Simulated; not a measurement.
Theory: DFT PBE, scalar-relativistic, plane waves, PAW. All cells share a 420 eV cutoff and Γ-centred k meshes spaced at most about 0.3 Å⁻¹ (2π included). No spin polarisation.

All energies are static (0 K, no zero-point motion).

Task: Which of these relaxed structures of CaSe is the lowest in energy?
A.

```cif
data_structure
_symmetry_space_group_name_H-M 'Fm-3m'
_symmetry_Int_Tables_number 225
_cell_length_a 5.9582
_cell_length_b 5.9582
_cell_length_c 5.9582
_cell_angle_alpha 90.000
_cell_angle_beta 90.000
_cell_angle_gamma 90.000
_cell_volume 211.52
loop_
_atom_site_label
_atom_site_type_symbol
_atom_site_symmetry_multiplicity
_atom_site_Wyckoff_symbol
_atom_site_fract_x
_atom_site_fract_y
_atom_site_fract_z
_atom_site_occupancy
Ca1 Ca 4 a 0.00000 0.00000 0.00000 1
Se1 Se 4 b 0.50000 0.00000 0.00000 1
```

B.

```cif
data_structure
_symmetry_space_group_name_H-M 'Pm-3m'
_symmetry_Int_Tables_number 221
_cell_length_a 3.6502
_cell_length_b 3.6502
_cell_length_c 3.6502
_cell_angle_alpha 90.000
_cell_angle_beta 90.000
_cell_angle_gamma 90.000
_cell_volume 48.64
loop_
_atom_site_label
_atom_site_type_symbol
_atom_site_symmetry_multiplicity
_atom_site_Wyckoff_symbol
_atom_site_fract_x
_atom_site_fract_y
_atom_site_fract_z
_atom_site_occupancy
Ca1 Ca 1 a 0.00000 0.00000 0.00000 1
Se1 Se 1 b 0.50000 0.50000 0.50000 1
```

Result: A. The other, B, lies 0.34 eV/atom higher. Forms: A rock salt type, Fm-3m; B caesium chloride type, Pm-3m. Counting Se atoms around Ca (those within 1.25 times the shortest such distance or 1.15 times the sum of covalent radii): A has Ca 6; B has Ca 8. Origin: A, reached from a cell as deposited in COD, among other starts; B, invented.

Cells relaxed within their symmetry can be saddle points. Some structure types and database cells were kept out of the candidates from the start, so a known form may be missing.
